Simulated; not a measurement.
# Swapping elements in the structure of Ru

All numbers below come from DFT PBE, scalar-relativistic, plane waves, PAW. Run with 420 eV cutoff, 18×18×10 k-mesh, Gaussian smearing of 0.10 eV, no spin polarisation.

The relaxed crystal:

```cif
data_structure
_symmetry_space_group_name_H-M 'P 1'
_symmetry_Int_Tables_number 1
_cell_length_a 2.7200
_cell_length_b 2.7200
_cell_length_c 4.2968
_cell_angle_alpha 90.000
_cell_angle_beta 90.000
_cell_angle_gamma 120.000
_cell_volume 27.53
loop_
_atom_site_label
_atom_site_type_symbol
_atom_site_fract_x
_atom_site_fract_y
_atom_site_fract_z
_atom_site_occupancy
Ru1 Ru 0.33333 0.66667 0.25000 1
Ru2 Ru 0.66667 0.33333 0.75000 1
```

Each substitution replaces an element on all its sites; cell and atoms are then relaxed within the symmetry of the start. The crystals needn't be the stable forms of their compositions. Mesh and smearing follow each crystal's size and gap, and all runs are without spin polarisation.

Energies of formation count from the elements' standard states in the same functional (gases as molecules, bromine and mercury as crystals, carbon as graphite, phosphorus as black phosphorus), at zero temperature and without zero-point motion.

Spin-orbit coupling is left out, which matters for the bands and energies of heavy elements.

Question: Rank these by volume per atom, smallest first.
A. Pb (Ru→Pb)
B. Si (Ru→Si)
C. Rh (Ru→Rh)
D. Sn (Ru→Sn)
E. Ge (Ru→Ge)
F. Ru (the start)
G. Ir (Ru→Ir)

Answer: F (13.77 Å³), C (14.09 Å³), B (14.37 Å³), G (14.56 Å³), E (19.39 Å³), D (27.72 Å³), A (31.95 Å³).

Question: Rank them by formation energy in this structure, most negative first.
A. Sn (Ru→Sn)
B. Ir (Ru→Ir)
C. Pb (Ru→Pb)
D. Rh (Ru→Rh)
E. Si (Ru→Si)
F. Ru (the start)
G. Ge (Ru→Ge)

Answer: F (0.002 eV/atom), C (0.014 eV/atom), D (0.037 eV/atom), A (0.062 eV/atom), B (0.077 eV/atom), G (0.327 eV/atom), E (0.501 eV/atom).

Time and hardware: 14 of the runs behind this took 1.4 to 29 s of wall time each (median 9.5 s), on 1 to 4 threads of Intel Xeon 6975P-C (Granite Rapids) or Intel Xeon Platinum 8488C (Sapphire Rapids), where recorded. Launch command of the longest: `dft run input.yaml --threads 1 --pin off --max-ram 2560MiB --backend cpu --events-out ev --progress --plain --runs-dir out`. Some hosts were shared, so the times are rough. The program was a development build.
